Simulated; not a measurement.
**Does relaxation matter for the field gradients of Th4H15?**

Start: a COD entry, taken as it stands.

Space group I-43d (No. 220); a = 9.1100 Å.

```csv
site,Wyckoff,site symmetry,x,y,z
Th,16c,.3.,0.2080,0.2080,0.2080
H9,48e,1,0.4000,0.2300,0.3720
H33,12a,-4..,0.3750,0.0000,0.2500
```

One atom of each set is listed; the run and its k-mesh use a cell of 38 atoms with edges of 7.89, 7.89, 7.89 Å.

Method: Kohn–Sham DFT, PBE, plane waves and PAW, scalar-relativistic, 420 eV cutoff, Γ-centred 5×5×5 k-points, Fermi–Dirac smearing 0.05 eV.

The largest force at the start is 0.58 eV/Å. Relaxing the ions at fixed cell moves them by 0.391 Å at most (atom 23, H) and 0.311 Å rms.

```json
{"site": "Th", "moved (Å)": "0.002", "first shell before": "12 H at 2.28–2.46 Å", "first shell after": "12 H at 2.29–2.46 Å", "V_zz before (10²¹ V/m²)": "-21.1", "η before": "0.00"}
{"site": "H9", "moved (Å)": "0.391", "first shell before": "3 Th at 2.28–2.31 Å", "first shell after": "3 Th at 2.29–2.35 Å", "V_zz before (10²¹ V/m²)": "-0.57", "η before": "0.10"}
{"site": "H33", "moved (Å)": "0.000", "first shell before": "4 Th at 2.46 Å", "first shell after": "4 Th at 2.46 Å", "V_zz before (10²¹ V/m²)": "0.041", "η before": "0.00"}
```

Q: How do the gradients change?

A: 

```tsv
site	V_zz after	η after	change of V_zz
Th	-8.45	0.00	+12.60
H9	-0.48	0.25	+0.09
H33	0.048	0.00	+0.01
```

The largest change of V_zz is on Th, from -21.1 to -8.45. In per cent, |V_zz| changes by -60 on Th (all sites that start above 2). Where |V_zz| stays above 0.1, η moves most on H9, from 0.10 to 0.25.

The run finds no gap above 0.1 eV (a metal, or nearly one), so the gradients can move by 10 % or more with the k-mesh. Spin–orbit coupling is left out, which shifts gradients on Th by tens of per cent.

Cost: of two timed runs behind this (inputs of 38 atoms), the shorter needed 35 s of wall time and the longer 2.1 min, on one thread of Intel Xeon 6975P-C (Granite Rapids). Launch command: `dft run input.yaml --threads 1 --pin off --max-ram 3072MiB --backend cpu --events-out ev --progress --plain --runs-dir out`. The hosts were shared with other jobs. The program was a development build.
